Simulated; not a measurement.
All numbers below come from DFT PBE, scalar-relativistic, plane waves, PAW.

Cutoff 420 eV; k points 9×9×9 on the computed 7-atom cell (Γ-centred); Gaussian smearing, width 0.10 eV; collinear spin from starting moments 1 1 1 0 0 0 0 μB.

Structure with the computed forces (eV/Å) in the last three columns:

```xyz
7
Lattice="2.8807 1.6632 4.6474 -2.8807 1.6632 4.6474 0.0000 -3.3264 4.6474" Properties=species:S:1:pos:R:3:forces:R:3 pbc="T T T" pressure_GPa=2.40
Rh    1.4404    0.8316    2.3237    0.0000    0.0000    0.0000
Rh    0.0000   -1.6632    2.3237    0.0000    0.0000    0.0000
Rh   -1.4404    0.8316    2.3237    0.0000    0.0000    0.0000
Pb    0.0000    0.0000    6.9710    0.0000    0.0000    0.0000
Pb    0.0000    0.0000    0.0000    0.0000    0.0000    0.0000
S     0.0000    0.0000   10.0063    0.0000    0.0000   -0.1590
S     0.0000    0.0000    3.9358    0.0000    0.0000    0.1590
```

Stress tensor (GPa, compression positive):

```
2.32 0.00 0.00
0.00 2.32 0.00
0.00 0.00 2.55
```

Spin-orbit coupling is left out, which matters for the bands of heavy elements.

Cost: the PBE single point behind this (7 atoms in its input) took 53 s on one thread (processor not recorded). The program was a development build.
